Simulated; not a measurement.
# B2O3: excitons and shallow donors from band masses and screening

The calculation used DFT r2SCAN, scalar-relativistic, plane waves, PAW.

Plane waves to 500 eV, a k mesh through Γ of 6×6×6 on the computed 10-atom cell and Gaussian smearing (0.02 eV); no spin polarisation.

Relaxed cell: Cmc2_1, a = 7.809 Å, b = 4.617 Å, c = 4.132 Å, α = 90.00°, β = 90.00°, γ = 90.00°, 10 atoms in the primitive cell. Whether it is the stable form of this composition wasn't checked.

The calculation gives a Kohn–Sham gap of 9.36 eV, an electron mass of 0.607 mₑ and a hole mass of 2.47 mₑ (harmonic means over x, y, z and over the bands degenerate at each edge), and ε∞ = 2.90 (independent particles, mean of the diagonal). Masses and screening differ among the axes, which the isotropic model averages.

Task: Estimate the binding energy and radius of a Wannier–Mott exciton and of a shallow donor, and say whether the hydrogenic model can hold.

Result: The reduced mass is μ = mₙmₕ/(mₙ + mₕ) = 0.487 mₑ, with mₙ and mₕ the band masses. With E_b = 13.606 eV × μ/ε² and a = 0.529 Å × ε/μ (μ in mₑ) the exciton has E_b = 788 meV and a = 3.2 Å. For a donor μ is the electron mass: 981 meV and 2.5 Å. The radius isn't large against the shortest lattice vector (4.13 Å), so the continuum picture is doubtful and the numbers are only a scale. In a polar crystal the ions screen too, so a state bound more weakly than an optical phonon feels the larger static constant, which lowers the energy and widens the orbit. The other way, the small Kohn–Sham gap and the missing local fields make ε∞ too large and the masses tend to be too light, which underbinds. The edges lie at different points of the zone, so the exciton is indirect.

Run times: 4 of the runs behind this (inputs of 10 atoms) took 16 s to 6.4 min of wall time each, on 2 threads of Arm Neoverse V2 or Intel Xeon at 2.5 GHz (Skylake/Cascade Lake). Among them: r2SCAN single point, 2 min. Launch command: `dft run input.yaml --threads 2 --pin off --max-ram 5120MiB --backend cpu --events-out ev --progress --plain --runs-dir out`. The hosts were shared with other jobs. The program was a development build.
